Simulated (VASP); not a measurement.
# SrTe (Pm-3m) in VASP: single point with PBEsol

Aim: the single point of SrTe with PBEsol.

Everything below comes from runs of VASP 6.6.1. Logs are shortened: lines on timing, memory, paths and dates and some standing lists are left out, and cuts for length are marked.

## Step 1: The crystal as given

It takes space group Pm-3m (No. 221, cubic). The conventional cell has a = 4.088 Å, b = 4.088 Å, c = 4.088 Å, α = 90.00°, β = 90.00°, γ = 90.00°. Sr (site symmetry m-3m) has 8 Te at 3.54 Å as nearest neighbours. Te (site symmetry m-3m) is surrounded by 8 Sr at 3.54 Å.

The cell comes from a database or a generator and needn't be the stable form of this composition.

## Step 2: Single point, PBEsol

INCAR

```
SYSTEM = SrTe
  PREC = Accurate
  ENCUT = 520
  EDIFF = 1E-6
  ISMEAR = 0
  SIGMA = 0.03
  LREAL = .False.
  LASPH = .True.
  NELM = 60
  ALGO = Normal
  ISIF = 2
  LWAVE = .False.
  LCHARG = .False.
  GGA = PS
  NBANDS = 15
```

KPOINTS

```
Automatic mesh
0
Gamma
  8 8 8
  0 0 0
```

POSCAR

```
SrTe
1.0
    4.0879160000      0.0000000000      0.0000000000
    0.0000000000      4.0879160000      0.0000000000
    0.0000000000      0.0000000000      4.0879160000
Sr Te
1 1
Direct
    0.0000000000      0.0000000000      0.0000000000
    0.5000000000      0.5000000000      0.5000000000
```

Potentials or basis: VASP PAW PBE potentials, release 64 (Sr_sv, Te).

On the command line:

```
> cat potpaw_PBE.64/Sr_sv/POTCAR potpaw_PBE.64/Te/POTCAR > POTCAR
> mpirun -np 1 vasp_std > vasp.out
```

OUTCAR:

```text
SYSTEM = SrTe
   PREC = Accurate
   ENCUT = 520
   EDIFF = 1E-6
   ISMEAR = 0
   LREAL = .False.
   LASPH = .True.
   NELM = 60
   ISIF = 2
   GGA = PS

 ion  position               nearest neighbor table
   1  0.000  0.000  0.000-   2 3.54   2 3.54   2 3.54   2 3.54   2 3.54   2 3.54   2 3.54   2 3.54

   2  0.500  0.500  0.500-   1 3.54   1 3.54   1 3.54   1 3.54   1 3.54   1 3.54   1 3.54   1 3.54

  LATTYP: Found a simple cubic cell.
 ALAT       =     4.0879160000

  Lattice vectors:

 A1 = (   4.0879160000,   0.0000000000,   0.0000000000)
 A2 = (   0.0000000000,   4.0879160000,   0.0000000000)
 A3 = (   0.0000000000,   0.0000000000,   4.0879160000)

Analysis of symmetry for initial positions (statically):
=====================================================================
 Subroutine PRICEL returns:
 Original cell was already a primitive cell.

 Routine SETGRP: Setting up the symmetry group for a
 simple cubic supercell.

 Subroutine GETGRP returns: Found 48 space group operations
 (whereof 48 operations were pure point group operations)
 out of a pool of 48 trial point group operations.

The static configuration has the point symmetry O_h .

Analysis of symmetry for dynamics (positions and initial velocities):
=====================================================================
 Subroutine PRICEL returns:
 Original cell was already a primitive cell.

 Routine SETGRP: Setting up the symmetry group for a
 simple cubic supercell.

 Subroutine GETGRP returns: Found 48 space group operations
 (whereof 48 operations were pure point group operations)
 out of a pool of 48 trial point group operations.

The dynamic configuration has the point symmetry O_h .

 Subroutine INISYM returns: Found 48 space group operations
 (whereof 48 operations are pure point group operations),
 and found     1 'primitive' translations

----------------------------------------------------------------------------------------

                                     Primitive cell

  volume of cell :      68.3134

  direct lattice vectors                    reciprocal lattice vectors
     4.087916000  0.000000000  0.000000000     0.244623422  0.000000000  0.000000000
     0.000000000  4.087916000  0.000000000     0.000000000  0.244623422  0.000000000
     0.000000000  0.000000000  4.087916000     0.000000000  0.000000000  0.244623422

  length of vectors
     4.087916000  4.087916000  4.087916000     0.244623422  0.244623422  0.244623422

  position of ions in fractional coordinates (direct lattice)
     0.000000000  0.000000000  0.000000000
     0.500000000  0.500000000  0.500000000

  ion indices of the primitive-cell ions
   primitive index   ion index
                 1           1
                 2           2

----------------------------------------------------------------------------------------

 KPOINTS: Automatic mesh

Automatic generation of k-mesh.
 Grid dimensions read from file:
 generate k-points for:    8    8    8

 Generating k-lattice:

  Cartesian coordinates                     Fractional coordinates (reciprocal lattice)
     0.030577928  0.000000000  0.000000000     0.125000000  0.000000000  0.000000000
     0.000000000  0.030577928  0.000000000     0.000000000  0.125000000  0.000000000
     0.000000000  0.000000000  0.030577928     0.000000000  0.000000000  0.125000000

  Length of vectors
     0.030577928  0.030577928  0.030577928

  Shift w.r.t. Gamma in fractional coordinates (k-lattice)
     0.000000000  0.000000000  0.000000000

 Subroutine IBZKPT returns following result:
 ===========================================

 Found     35 irreducible k-points:

 Following reciprocal coordinates:
            Coordinates               Weight
  0.000000  0.000000  0.000000      1.000000
  0.125000  0.000000  0.000000      6.000000
  0.250000  0.000000  0.000000      6.000000
  0.375000  0.000000  0.000000      6.000000
  0.500000  0.000000  0.000000      3.000000
  0.125000  0.125000  0.000000     12.000000
[... 16 lines left out ...]
  0.375000  0.375000  0.125000     24.000000
  0.500000  0.375000  0.125000     24.000000
 [... further k-points ...]
   k-points           NKPTS =     35   k-points in BZ     NKDIM =     35   number of bands    NBANDS=     15
   number of dos      NEDOS =    301   number of ions     NIONS =      2
   total plane-waves  NPLWV =  27000
   dimension x,y,z NGX =    30 NGY =   30 NGZ =   30
   dimension x,y,z NGXF=    60 NGYF=   60 NGZF=   60
   ions per type =               1   1
   NGX,Y,Z   is equivalent  to a cutoff of  12.20, 12.20, 12.20 a.u.
   NGXF,Y,Z  is equivalent  to a cutoff of  24.40, 24.40, 24.40 a.u.
 SYSTEM =  SrTe
   PREC   = accura    normal or accurate (medium, high low for compatibility)
   ISTART =      0    job   : 0-new  1-cont  2-samecut
   ICHARG =      2    charge: 1-file 2-atom 10-const
   ISPIN  =      1    spin polarized calculation?
   LNONCOLLINEAR =      F non collinear calculations
   LSORBIT =      F    spin-orbit coupling
   LASPH  =      T    aspherical Exc in radial PAW
   ENCUT  =  520.0 eV  38.22 Ry    6.18 a.u.   7.60  7.60  7.60*2*pi/ulx,y,z
   NELM   =     60;   NELMIN=  2; NELMDL= -5     # of ELM steps
   EDIFF  = 0.1E-05   stopping-criterion for ELM
   LREAL  =      F    real-space projection
   EDIFFG = 0.1E-04   stopping-criterion for IOM
   NSW    =      0    number of steps for IOM
   IBRION =     -1    ionic relax: 0-MD 1-quasi-New 2-CG
   NFREE  =      0    steps in history (QN), initial steepest desc. (CG)
   ISIF   =      2    stress and relaxation
   ISYM   =      2    0-nonsym 1-usesym 2-fastsym
   POTIM  = 0.5000    time-step for ionic-motion
   TEBEG  =    0.0;   TEEND  =   0.0 temperature during run
   PSTRESS=    0.0 pullay stress
   NELECT =      16.0000    total number of electrons
   NUPDOWN=      -1.0000    fix difference up-down
   EMIN   =  10.00;   EMAX   =-10.00  energy-range for DOS
   EFERMI =   0.00;   METHOD = LEGACY
   ISMEAR =     0;   SIGMA  =   0.03  broadening in eV -4-tet -1-fermi 0-gaus
   EFERMI_NEDOS =   21; number of points for ismear=-14 and -15
   IALGO  =     38    algorithm
   IMIX   =      4    mixing-type and parameters
     AMIX     =   0.40;   BMIX     =  1.00
     AMIX_MAG =   1.60;   BMIX_MAG =  1.00
  volume/ion in A,a.u.               =      34.16       230.50
  Fermi-wavevector in a.u.,A,eV,Ry     =   1.009128  1.906975 13.855344  1.018339
  Thomas-Fermi vector in A             =   2.142037
   LORBIT       =      0    0 simple, 1 ext, 2 COOP (PROOUT), +10 PAW based schemes
   GGA     = PS    functional components
   LHFCALC =     F    Hartree Fock is set to
   AEXX    =    0.0000 exact exchange contribution
   IVDW    =     0    specifies the selected vdW correction
   LEPSILON=     F    determine dielectric tensor
   LRPA    =     F    only Hartree local field effects (RPA)
 non-spin polarized calculation
 Gauss-broadening in eV      SIGMA  =   0.03
  energy-cutoff  :      520.00
  volume of cell :       68.31
 maximum number of plane-waves:      1856
   NGX = 15   NGY = 15   NGZ = 15

 number of electron      16.0000000 magnetization

 Free energy of the ion-electron system (eV)
  ---------------------------------------------------
  ext. energy  EPLUGINS =         0.00000000
  ---------------------------------------------------
  free energy    TOTEN  =        -8.39228920 eV

  energy without entropy =       -8.39228920  energy(sigma->0) =       -8.39228920

 E-fermi :   4.5381     XC(G=0):  -9.0877

 val. band max:        4.4014810775   @ k =   0.5000   0.5000   0.0000
 cond. band min:       4.7818284618   @ k =   0.5000   0.5000   0.0000
 fundamental gap:      0.3803473843
 Fermi energy:         4.5380953295

 k-point     1 :       0.0000    0.0000    0.0000
  band No.  band energies     occupation
      1     -31.5107      2.00000
      2     -13.4546      2.00000
      3     -13.4546      2.00000
      4     -13.4546      2.00000
      5      -6.6828      2.00000
      6       3.6743      2.00000
      7       3.6743      2.00000
      8       3.6743      2.00000
      9       5.2473      0.00000
     10       5.2473      0.00000
     11       5.9595      0.00000
     12       9.0292      0.00000
     13       9.0292      0.00000
     14       9.0292      0.00000
     15      12.8245      0.00000

 k-point     2 :       0.1250    0.0000    0.0000
  band No.  band energies     occupation
      1     -31.5093      2.00000
      2     -13.4855      2.00000
      3     -13.4517      2.00000
      4     -13.4517      2.00000
      5      -6.5950      2.00000
      6       2.6986      2.00000
      7       3.6420      2.00000
      8       3.6420      2.00000
      9       5.3457      0.00000
     10       5.7208      0.00000
     11       6.8086      0.00000
     12       9.0741      0.00000
     13       9.0741      0.00000
     14       9.0746      0.00000
     15      12.0081      0.00000

 k-point     3 :       0.2500    0.0000    0.0000
  band No.  band energies     occupation
      1     -31.5061      2.00000
      2     -13.5584      2.00000
      3     -13.4447      2.00000
      4     -13.4447      2.00000
      5      -6.3688      2.00000
      6       1.3897      2.00000
      7       3.5610      2.00000
      8       3.5610      2.00000
      9       5.6194      0.00000
     10       6.5285      0.00000
     11       8.2241      0.00000
     12       9.1904      0.00000
     13       9.2709      0.00000
     14       9.2709      0.00000
     15      10.7311      0.00000

 k-point     4 :       0.3750    0.0000    0.0000
  band No.  band energies     occupation
      1     -31.5029      2.00000
      2     -13.6295      2.00000
      3     -13.4377      2.00000
      4     -13.4377      2.00000
      5      -6.1166      2.00000
      6       0.4419      2.00000
      7       3.4767      2.00000
      8       3.4767      2.00000
      9       5.9759      0.00000
     10       7.6421      0.00000
     11       9.2256      0.00000
     12       9.3166      0.00000
     13       9.6892      0.00000
     14       9.6892      0.00000
     15       9.7038      0.00000
[... 307 lines left out ...]
 k-point    22 :       0.5000    0.2500    0.1250
  band No.  band energies     occupation
      1     -31.4959      2.00000
      2     -13.6282      2.00000
      3     -13.5200      2.00000
      4     -13.4520      2.00000
      5      -5.8704      2.00000
      6       0.7294      2.00000
      7       2.2276      2.00000
      8       3.3487      2.00000
      9       6.1078      0.00000
     10       7.3681      0.00000
     11       7.6734      0.00000
     12       9.2842      0.00000
     13       9.5135      0.00000
     14      10.4863      0.00000
     15      10.9266      0.00000

 k-point    23 :       0.3750    0.3750    0.1250
  band No.  band energies     occupation
      1     -31.4941      2.00000
      2     -13.5904      2.00000
      3     -13.5827      2.00000
      4     -13.4486      2.00000
      5      -5.8354      2.00000
      6       1.2836      2.00000
      7       1.5586      2.00000
      8       3.4077      2.00000
      9       5.7078      0.00000
     10       7.5173      0.00000
     11       7.5769      0.00000
     12       8.4850      0.00000
     13       9.6347      0.00000
     14      10.0731      0.00000
     15      12.0242      0.00000

 k-point    24 :       0.5000    0.3750    0.1250
  band No.  band energies     occupation
      1     -31.4929      2.00000
      2     -13.6118      2.00000
      3     -13.5803      2.00000
      4     -13.4459      2.00000
      5      -5.7892      2.00000
      6       1.1577      2.00000
      7       1.6039      2.00000
      8       3.5067      2.00000
      9       5.3993      0.00000
     10       7.4512      0.00000
     11       7.4559      0.00000
     12       8.5077      0.00000
     13       9.8148      0.00000
     14      10.5093      0.00000
     15      11.5371      0.00000

 [... further k-points ...]

------------------------ aborting loop because EDIFF is reached ----------------------------------------

  FORCE on cell =-STRESS in cart. coord.  units (eV):
  Direction    XX          YY          ZZ          XY          YZ          ZX
  --------------------------------------------------------------------------------------
  -------------------------------------------------------------------------------------
  Total       -0.7460154     -0.7460154     -0.7460154     -0.0000000      0.0000000      0.0000000
  in kB      -17.4965529    -17.4965529    -17.4965529     -0.0000000      0.0000000      0.0000000
  external PRESSURE =     -17.4965529 kB  Pullay stress =       0.0000000 kB

 VOLUME and BASIS-vectors are now :
 -----------------------------------------------------------------------------
  energy-cutoff  :      520.00
  volume of cell :       68.31
      direct lattice vectors                 reciprocal lattice vectors
     4.087916000  0.000000000  0.000000000     0.244623422  0.000000000  0.000000000
     0.000000000  4.087916000  0.000000000     0.000000000  0.244623422  0.000000000
     0.000000000  0.000000000  4.087916000     0.000000000  0.000000000  0.244623422

 POSITION                                       TOTAL-FORCE (eV/Angst)
 -----------------------------------------------------------------------------------
      0.00000      0.00000      0.00000         0.000000      0.000000      0.000000
      2.04396      2.04396      2.04396         0.000000      0.000000      0.000000
 -----------------------------------------------------------------------------------
    total drift:                                0.000000     -0.000000     -0.000000

  FREE ENERGIE OF THE ION-ELECTRON SYSTEM (eV)
  ---------------------------------------------------
  free  energy   TOTEN  =        -8.3922892005 eV

  energy  without entropy=       -8.3922892005  energy(sigma->0) =       -8.39228920
```

Wall time 12 s (1 thread of Intel Xeon 6975P-C (Granite Rapids), shared host); peak memory 0.19 GiB.

Results:

```yaml
Free_energy: -8.3923 eV
Pressure: -1.7 GPa
Band_gap_on_the_k_mesh: 0.38 eV, direct
```

Levels at points of the mesh, in eV from the valence-band top:
```tsv
k point	band 5	band 6	band 7	band 8	band 9	band 10	band 11	band 12
(0.00, 0.00, 0.00)	-11.08	-0.73	-0.73	-0.73	0.85	0.85	1.56	4.63
(0.50, 0.00, 0.00)	-10.40	-4.31	-0.96	-0.96	1.77	4.03	4.88	4.97
(0.50, 0.50, 0.00)	-10.22	-2.99	-2.99	0.00	0.38	2.79	3.04	3.04
(0.50, 0.50, 0.50)	-9.73	-3.28	-3.28	-3.28	3.26	3.26	3.26	6.24
```

Caveat: the PAW data sets were made with another functional, which shifts forces and pressure a little; spin-orbit coupling is left out, which moves the levels of the heavy elements. A k mesh can miss the band edges.
